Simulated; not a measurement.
## Uniaxial strain in Ti₄AlN₃

Cell: a structure deposited in the COD, ions relaxed with PBE at fixed cell.

```xyz
16
Lattice="2.9910 0.0000 0.0000 -1.4955 2.5903 0.0000 0.0000 0.0000 23.3960" Properties=species:S:1:pos:R:3 pbc="T T T"
Ti    0.0000    0.0000    3.6125
Ti    0.0000    0.0000   15.3105
Ti    0.0000    0.0000    8.0855
Ti    0.0000    0.0000   19.7835
Ti    0.0000    1.7269    1.2613
Ti    1.4955    0.8634   12.9593
Ti    0.0000    1.7269   10.4367
Ti    1.4955    0.8634   22.1347
Al    0.0000    1.7269    5.8490
Al    1.4955    0.8634   17.5470
N     0.0000    0.0000    0.0000
N     0.0000    0.0000   11.6980
N     1.4955    0.8634    2.4730
N     0.0000    1.7269   14.1710
N     1.4955    0.8634    9.2250
N     0.0000    1.7269   20.9230
```

Atoms are numbered from 1 in the order listed; like atoms form one site, named after its first atom.

Method: Kohn–Sham DFT, PBE, plane waves and PAW, scalar-relativistic, 420 eV cutoff, Γ-centred 14×14×2 k-points, Fermi–Dirac smearing 0.05 eV.

The cell is stretched along z (the third Cartesian axis of the run's cell), x and y held, and the ions relax again each time. Tension counts as positive.

| strain along z (%) | stress along z (GPa) | stress along x (GPa) |
| --- | --- | --- |
| -3 | ? | ? |
| -2 | -9.1 | -3.0 |
| -1 | -5.1 | -1.8 |
| 0 | -1.3 | -0.6 |
| +1 | 2.3 | 0.4 |
| +2 | 5.7 | 1.3 |
| +3 | 8.8 | 2.1 |

Task: Estimate the row at -3 % from the others.

Result: stress along z (GPa): -13.3; stress along x (GPa): -4.3. Worked: parabolas through the other 6 rows give -13.3 and -4.3 GPa at -3 %. Their slopes at zero strain are 369 GPa (the stiffness along z) and 107 GPa (the coupling of z to x).

All values belong to this cell and structure model.

Time and hardware: 7 timed runs behind this (inputs of 16 atoms) took 28 to 70 s of wall time each (median 33 s), on 4 threads of Intel Xeon Platinum 8259CL (Skylake/Cascade Lake). Launch command: `dft run input.yaml --threads 4 --pin off --max-ram 8192MiB --backend cpu --events-out ev --progress --plain --runs-dir out`. The hosts were shared, so the times are rough. The program was a development build.
